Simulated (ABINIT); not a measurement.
A run of ABINIT 10.8.3 (patched build) is set up as follows.

Contents of run.abi:

```
# Datasets: one volume each
ndtset 7
getwfk -1
scalecart1 3*0.9795861087
scalecart2 3*0.9864848297
scalecart3 3*0.9932883884
scalecart4 3*1.0000000000
scalecart5 3*1.0066227096
scalecart6 3*1.0131594038
scalecart7 3*1.0196128224

# Pseudopotentials
pp_dirpath "./"
pseudos "Sr.GGA_PBE-JTH.xml, O.GGA_PBE-JTH.xml"

# Structure
acell 3*1.0
rprim
     0.0000000000     4.8496041536     4.8496041536
     4.8496041536     0.0000000000     4.8496041536
     4.8496041536     4.8496041536     0.0000000000
ntypat 2
znucl 38 8
natom 2
typat 1 2
xred
     0.5000000000     0.5000000000     0.5000000000
     0.0000000000     0.0000000000     0.0000000000

# Plane-wave basis
ecut 23.0
pawecutdg 45.0

# k points
kptopt 1
ngkpt 9 9 9
nshiftk 1
shiftk 0.0 0.0 0.0

# Exchange and correlation
ixc 27

# Bands and occupations
nband 12
occopt 3
tsmear 0.05 eV

# SCF cycle
nstep 100
tolvrs 1.0e-9

# Output
iomode 3
prtwf 1
prtden 0
prteig 0
prtebands 0
enunit 2
```

Potentials or basis: JTH PAW PBE v2.0.

Command:

```sh
$ abinit run.abi > log 2>&1
```

Task: Estimate the equilibrium volume.

Result: 18.08 Å³/atom (rough: see the caveat).

Task: Predict the bulk modulus.

Result: 72 GPa (rough).

Energy against volume, from the lowest point:
```
volume (Å³/atom)  energy (meV/atom)
          15.887              75.52
          16.225              51.94
          16.563              33.33
          16.901              19.28
          17.239               9.32
          17.577               2.98
          17.915               0.00
```

Caveat: pressures at fixed basis lie under the slope of the energies; the minimum lies near or beyond the end of the volumes run; the PAW data sets were made with another functional, which shifts forces and pressure a little.

Time and hardware: the HCTH407 equation of state behind this (2 atoms in its input) needed 2.4 min on one thread of Arm Neoverse V1. The host was shared with other jobs, which can slow a run.
